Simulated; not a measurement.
## Could MoP₄ exist in this structure?

Plane-wave DFT with scalar-relativistic PAW potentials. The crystal relaxes under PBE to C2/c with a = 5.342 Å, b = 11.213 Å, c = 5.860 Å, β = 110.7°, 16.42 Å³/atom. No spin polarisation.

```cif
data_structure
_symmetry_space_group_name_H-M 'C2/c'
_symmetry_Int_Tables_number 15
_cell_length_a 5.3418
_cell_length_b 11.2131
_cell_length_c 5.8601
_cell_angle_alpha 90.000
_cell_angle_beta 110.689
_cell_angle_gamma 90.000
_cell_volume 328.37
loop_
_atom_site_label
_atom_site_type_symbol
_atom_site_symmetry_multiplicity
_atom_site_Wyckoff_symbol
_atom_site_fract_x
_atom_site_fract_y
_atom_site_fract_z
_atom_site_occupancy
Mo1 Mo 4 e 0.50000 0.55893 0.25000 1
P1 P 8 f 0.77864 0.59442 0.68273 1
P2 P 8 f 0.77730 0.72195 0.18941 1
```

Task: Test it against the elements, against displacements at the zone centre and against strain.

Result:
- Energy over the elements: -0.366 eV/atom (PBE, standard states in the same functional, gases uncorrected)
- Optical modes at Γ: all 27 real, 147 to 530 cm⁻¹ (PBEsol, no gap at this level, so no LO-TO term)
- Least eigenvalue of the elastic tensor: 66 GPa (PBEsol, smearing 0.15 eV on a cell relaxed with it; where the run has no gap this value hangs on mesh and smearing)

It passes all three tests. So it is a local minimum against everything tried and bound against the elements. Modes at other wave vectors, other structures and decomposition into other compounds weren't tested here. The modes and the tensor belong to cells relaxed at their own level (15.93 Å³/atom for the tensor), not to the cell shown; modes and shear constants soften as a cell grows, so the larger cell shown may fail a test that the smaller one passes.

Time and hardware: 7 timed runs behind this needed 0.53 s to 34 min of wall time each (median 5.8 s), on 1 to 4 threads of various Arm Neoverse and Intel Xeon processors (where recorded). For example: PBE cell relaxation (10 atoms), 2.2 min on 2 threads; PBEsol phonon run, 18 min on 4 threads; PBEsol elastic-constant run (10 atoms), 34 min on 4 threads. Each time covers all that its run computed. Some hosts were shared, so the times are rough. The program was a development build.
